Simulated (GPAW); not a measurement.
**SnS2 (Berndtite-2T) in GPAW: the effect of functional**

The system is SnS2 (Berndtite-2T).

```
Sn S
1.0
     3.63900    0.00000    0.00000
    -1.81950    3.15147    0.00000
     0.00000    0.00000    5.86800
Sn S
1 2
Cartesian
  0.0000 0.0000 0.0000
  1.8195 1.0505 4.4010
  0.0000 2.1010 1.4670
```

Alike in all runs:

```yaml
Program: GPAW 26.7.0
Task: dielectric tensor
Cutoff: 400 eV
Basis: pw
k_mesh: 7 × 7 × 4
Occupations: fermi-dirac, width 0.001 eV
Spin: no spin polarisation
```

```csv
functional,potentials or basis,dielectric constant (mean)
LDA,the program's PAW data sets (release 1.2.1) made for this functional,7.83
AM05,PAW data sets generated in the run's folder for this functional,?
GLLB-SC,the program's PAW data sets (release 1.2.1) made for this functional,6.23
RPBE,the program's PAW data sets (release 1.2.1) made for this functional,6.84
```

Q: What does the run with functional AM05 give?

A: Dielectric constant 7.31 mean.

Caveats: the long-wavelength limit can be off by a per cent or two; a model potential gives levels but no total energy (some runs); response on these states lacks terms of the Hamiltonian (some runs).

Cost: 4 timed runs behind this (inputs of 3 atoms) took 6.8 to 7.7 min of wall time each, on one thread of Intel Xeon at 2.5 GHz (Skylake/Cascade Lake). The hosts were shared with other jobs.
